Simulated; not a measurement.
InAs:

```xyz
2
Lattice="0.0000 2.8773 2.8773 2.8773 0.0000 2.8773 2.8773 2.8773 0.0000" Properties=species:S:1:pos:R:3 pbc="T T T"
In    2.8773    2.8773    2.8773
As    0.0000    0.0000    0.0000
```

Measurements of this composition are mostly on another form, of space group No. 216.

- Program: an electronic-structure code
- Task: single point
- Functional: PBE
- Potentials or basis: built-in PAW
- Cutoff: 420 eV (not typed: the program's choice for these potentials)
- k mesh: 8 × 8 × 8
- Occupations: fermi-dirac, width 0.05 eV
- Spin: no spin polarisation

On this cell: pressure -0.1 GPa; largest force zero by symmetry; band gap on the k mesh none (metal or under the smearing width).

The same run follows on a disturbed copy (atoms moved at random, drawn with an rms of 0.05 Å):

```
In As
1.0
     0.00000    2.87730    2.87730
     2.87730    0.00000    2.87730
     2.87730    2.87730    0.00000
In As
1 1
Direct
  0.50926 0.50685 0.49117
  0.01443 0.00044 0.99679
```

Task: What does the disturbed cell give?

Result: The energy (extrapolated to zero smearing) moves by +0.5 meV/atom; pressure 0.0 GPa; largest force 0.066 eV/Å; band gap on the k mesh none (metal or under the smearing width).

Forces on the atoms (eV/Å):
```
In  -0.005  0.066 -0.007
As   0.005 -0.066  0.007
```

Stress tensor (GPa, compression positive):
```
-0.07  0.00  0.00
 0.00  0.02  0.00
 0.00  0.00 -0.07
```

Run times: of two timed runs behind this (PBE single point; inputs of 2 atoms), the shorter took 0.89 s of wall time and the longer 6.5 s, on 2 threads of Intel Xeon 6975P-C (Granite Rapids). Launch command: `dft run input.yaml --threads 2 --pin off --max-ram 5120MiB --backend cpu --events-out ev --progress --plain --runs-dir out`. The hosts were shared, so the times are rough. The program was a development build.
